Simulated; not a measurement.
## PtPb under changes of volume

One of the cells (21.492 Å³/atom); the others are scaled copies at fixed shape and fractional positions:

```
CELL_PARAMETERS angstrom
4.26000 0.00000 0.00000
-2.13000 3.68927 0.00000
0.00000 0.00000 5.47000
ATOMIC_POSITIONS crystal
Pb 0.00000 0.00000 0.50000
Pb 0.00000 0.00000 0.00000
Pt 0.66667 0.33333 0.75000
Pt 0.33333 0.66667 0.25000
```

* Program: an electronic-structure code
* Functional: PBE
* Potentials or basis: built-in PAW
* Cutoff: 420 eV (not typed: the program's choice for these potentials)
* k mesh: 7 × 7 × 5
* Occupations: fermi-dirac, width 0.05 eV
* Spin: no spin polarisation

```tsv
volume (Å³/atom)	energy over the lowest point (meV/atom)	pressure (GPa)
20.202	245.27	25.1
20.632	183.40	21.2
21.062	?	?
21.492	87.73	14.7
21.922	51.90	12.0
22.352	22.90	9.6
22.782	0.00	7.4
```

Task: What does the run at 21.062 Å³/atom give?

Result: Energy over the lowest point 131.23 meV/atom; pressure 17.8 GPa.

Worked out: A Birch-Murnaghan fit of order 3 (a polynomial in V^(-2/3)) to the other rows has no minimum within the range. It gives 131.25 meV/atom at 21.062 Å³/atom, against the run's 131.23, and -dE/dV = 17.8 GPa, against 17.8.

Energies are extrapolated to zero smearing.

Run times: 7 timed runs behind this (PBE single point; inputs of 4 atoms) needed 1.6 to 2.3 s of wall time each (median 1.7 s), on 2 threads of AMD EPYC 7B13 (Zen 3). Launch command: `dft run input.yaml --threads 2 --pin off --max-ram 5120MiB --backend cpu --events-out ev --progress --plain --runs-dir out`. The hosts were shared, so the times are rough. The program was a development build.
